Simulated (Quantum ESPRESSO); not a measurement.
LiF (Griceite), 2 atoms in the cell. It takes space group Fm-3m (No. 225, cubic). Conventional cell: a = 4.028 Å, b = 4.028 Å, c = 4.028 Å, α = 90.00°, β = 90.00°, γ = 90.00°. Around F (site symmetry m-3m) lie 6 Li at 2.01 Å. Li (site symmetry m-3m) has 6 F at 2.01 Å as nearest neighbours. 

| Quantity | Value |
| --- | --- |
| Program | Quantum ESPRESSO 7.5 |
| Task | single point |
| Functional | GauPBE |
| Potentials or basis | PseudoDojo 0.4.1 SR PBE standard |
| Cutoff | 1143 eV |
| Density cutoff | 4572 eV |
| k mesh | 8 × 8 × 8 |
| Occupations | fixed |
| Spin | no spin polarisation |
| q mesh for exact exchange | 4 × 4 × 4 |
| Cutoff for exact exchange | 2285.76 eV |
| Mixing beta | 0.5 |
| Most SCF iterations | 120 |
| SCF threshold | 1e-07 Ry |

Potentials or basis: PseudoDojo 0.4.1 SR PBE standard.

Command:

```console
$ OMP_NUM_THREADS=1 mpirun -n 2 pw.x -in pw.in > pw.out
$ OMP_NUM_THREADS=1 mpirun -n 1 pp.x -in pp_density.in > pp_density.out
$ OMP_NUM_THREADS=1 mpirun -n 1 pp.x -in pp_potential.in > pp_potential.out
$ OMP_NUM_THREADS=1 mpirun -n 1 pp.x -in pp_elf.in > pp_elf.out
```

Hardware: 2 MPI ranks on Arm Neoverse V2, on a shared host.

**Question.** Estimate the wall time of this run.

**Answer.** It took 2.3 min on 2 MPI ranks on Arm Neoverse V2, on a shared host, peak memory 1.1 GiB a rank. Counts: scf iterations 12, k pools 1, bands 9, k points 29, g dense 11575.
